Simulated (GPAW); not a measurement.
Input of a GPAW 26.7.0 run:

Contents of run.py:

```python
from ase.dft.bandgap import bandgap
from ase.io import read, write
from ase.units import GPa
from gpaw import GPAW, PW

atoms = read('TaC.cif')

calc = GPAW(mode=PW(800),
            xc='PBE',
            kpts={'size': (13, 13, 13), 'gamma': True},
            occupations={'name': 'fermi-dirac', 'width': 0.05},
            nbands=19,
            convergence={'density': 1e-05, 'energy': 1e-05},
            maxiter=75,
            txt='gpaw.txt')
atoms.calc = calc
energy = atoms.get_potential_energy()
forces = atoms.get_forces()
stress = atoms.get_stress()
calc.write('gs.gpw')
write('result.traj', atoms)
print(f'Energy: {energy:.6f} eV')
print('Forces (eV/A):')
print(forces.round(4))
print('Stress (GPa):', (stress / GPa).round(3))
print('Fermi level:', round(calc.get_fermi_level(), 4), 'eV')
print(f'Gap: {bandgap(calc)[0]:.4f} eV, direct: {bandgap(calc, direct=True)[0]:.4f} eV')
```

The input TaC.cif:

```cif
data_TaC
_cell_length_a 3.14379675
_cell_length_b 3.14379675
_cell_length_c 3.14379675
_cell_angle_alpha 60.00000000
_cell_angle_beta 60.00000000
_cell_angle_gamma 60.00000000
_space_group_name_H-M_alt 'P1'
_space_group_name_Hall 'P 1'
_space_group_IT_number 1
loop_
_space_group_symop_operation_xyz
'x,y,z'
loop_
_atom_site_label
_atom_site_type_symbol
_atom_site_symmetry_multiplicity
_atom_site_Wyckoff_symbol
_atom_site_fract_x
_atom_site_fract_y
_atom_site_fract_z
_atom_site_occupancy
Ta1 Ta 1 a 0.0000000000 0.0000000000 0.0000000000 1
C1 C 1 a 0.5000000000 0.5000000000 0.5000000000 1
```

Potentials or basis: GPAW PAW data sets (gpaw-data 1.2.1), pw.

Run with:

```bash
$ OMP_NUM_THREADS=1 python run.py
```

Predict the band gap on the k mesh.

none (metal or under the smearing width).

What does it give for the pressure?

7.3 GPa.

The run has no spin-orbit coupling, so splittings on Ta are missing.

Time and hardware: the PBE single point behind this (2 atoms in its input) took 39 s of wall time on one thread of Arm Neoverse V1. The host was shared with other jobs, which can slow a run.
